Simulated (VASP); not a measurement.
YS:

```
Y S
1.0
     0.00000    2.71593    2.71593
     2.71593    0.00000    2.71593
     2.71593    2.71593    0.00000
Y S
1 1
Direct
  0.50000 0.50000 0.50000
  0.00000 0.00000 0.00000
```

The cell isn't the ideal one: cell and atoms relaxed from 0.97 times the given volume.

| Quantity | Value |
| --- | --- |
| Program | VASP 6.6.1 |
| Task | relaxation of cell and atoms |
| Functional | PBE |
| Potentials or basis | VASP PAW PBE potentials, release 64 (Y_sv, S) |
| Cutoff | 600 eV |
| k mesh | 8 × 8 × 8 |
| Occupations | fermi-dirac, width 0.02 eV |
| Spin | no spin polarisation |

At the start: pressure 5.6 GPa; volume 20.03 Å³/atom.

Q: How do energy, volume and symmetry change on relaxing?

A: Over 17 steps the energy falls by 18.5 meV/atom and the volume is 21.13 Å³/atom (+5.5 %); space group Fm-3m (No. 225, to 0.05 Å).

Step by step:
| step | energy change (eV) | largest force (eV/Å) | pressure (GPa) | volume (Å³) |
| --- | --- | --- | --- | --- |
| 1 | 0.0000 | 0.0000 | 5.62 | 40.07 |
| 2 | -0.0113 | 0.0000 | -3.93 | 44.28 |
| 3 | -0.0370 | 0.0000 | -0.08 | 42.29 |
| 4 | -0.0370 | 0.0000 | 0.06 | 42.24 |
| 5 | -0.0370 | 0.0000 | 0.08 | 42.24 |
| 6 | -0.0370 | 0.0000 | 0.08 | 42.24 |
| 7 | -0.0370 | 0.0000 | 0.07 | 42.24 |
| 8 | -0.0370 | 0.0000 | 0.07 | 42.24 |
| 9 | -0.0370 | 0.0000 | 0.07 | 42.24 |
| 10 | -0.0370 | 0.0000 | 0.07 | 42.24 |
| 11 | -0.0370 | 0.0000 | 0.07 | 42.24 |
| 12 | -0.0370 | 0.0000 | 0.07 | 42.24 |
| 13 | -0.0370 | 0.0000 | 0.07 | 42.24 |
| 14 | -0.0370 | 0.0000 | 0.07 | 42.24 |
| 15 | -0.0370 | 0.0000 | 0.08 | 42.25 |
| 16 | -0.0370 | 0.0000 | 0.09 | 42.25 |
| 17 | -0.0370 | 0.0000 | 0.04 | 42.26 |

Final structure:
```
CELL_PARAMETERS angstrom
0.00000 2.76467 2.76467
2.76467 0.00000 2.76467
2.76467 2.76467 0.00000
ATOMIC_POSITIONS crystal
Y 0.50000 0.50000 0.50000
S 0.00000 0.00000 0.00000
```

Time and hardware: the PBE cell relaxation behind this (2 atoms in its input) needed 81 s of wall time on one MPI rank of Intel Xeon 6975P-C (Granite Rapids). Launch command: `mpirun -np 1 vasp_std > vasp.out`. The host was shared, so the time is rough.
